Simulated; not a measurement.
Bulk crystal (AlAs) after relaxation:

```
Al As
1.0
     4.04165    0.00000    0.00000
    -2.02083    3.50017    0.00000
     0.00000    0.00000    6.64117
Al As
2 2
Direct
  0.33333 0.66667 0.00070
  0.66667 0.33333 0.50070
  0.33333 0.66667 0.37530
  0.66667 0.33333 0.87530
```

Miller indices refer to the conventional cell of P6_3mc (No. 186), a = 4.042 Å, b = 4.042 Å, c = 6.641 Å, α = 90.00°, β = 90.00°, γ = 120.00°. The bulk's gap is 1.70 eV.

The (001) slab of 8 planes, 10.8 Å thick with 15 Å of vacuum as cut; outer planes Al (top) and As (bottom).

Theory: DFT PBE, scalar-relativistic, plane waves, PAW. Settings: cutoff 420 eV, Γ-centred mesh 9×9×1 on the computed 8-atom cell, Gaussian smearing of 0.05 eV; no spin polarisation. A dipole correction removes the field between periodic images along c.

This cut of an insulator is polar or leaves open shells, so the slab is metallic here; real surfaces compensate by reconstruction or adsorbates.

Results for the relaxed slab:

For the relaxed slab, the surface energy (mean of both faces) is 1.39 J/m². The gap of the slab on the mesh is none (metal or semimetal), the work function is 3.31 eV (top), 6.04 eV (bottom) and the dipole of the slab along +c, per cell is 0.21 e·Å.

Relaxation lowers the energy by 0.045 J/m² a face; the largest move is 0.078 Å.

| plane (bottom to top) | atoms | spacing to next, bulk (Å) | relaxed (Å) | change (%) |
| --- | --- | --- | --- | --- |
| 1 | As | 0.833 | 0.837 | +0.5 |
| 2 | Al | 2.488 | 2.574 | +3.5 |
| 3 | As | 0.833 | 0.755 | -9.3 |
| 4 | Al | 2.488 | 2.559 | +2.9 |
| 5 | As | 0.833 | 0.758 | -9.0 |
| 6 | Al | 2.488 | 2.592 | +4.2 |
| 7 | As | 0.833 | 0.687 | -17.5 |
| 8 | Al |  |  |  |

The reference crystal is the wurtzite form of AlAs, which isn't its usual structure.

Wall time of the runs, where recorded: PBE cell relaxation (4 atoms), 24 s on one thread of Arm Neoverse V2; PBE single point (8 atoms), 32 s on one thread of Intel Xeon Platinum 8259CL (Skylake/Cascade Lake); PBE relaxation (8 atoms), 97 s on one thread of Intel Xeon Platinum 8259CL (Skylake/Cascade Lake). Launch command: `dft run input.yaml --threads 1 --pin off --max-ram 2560MiB --backend cpu --events-out ev --progress --plain --runs-dir out`. Each time covers all that its run computed. The hosts were shared, so the times are rough. The program was a development build.
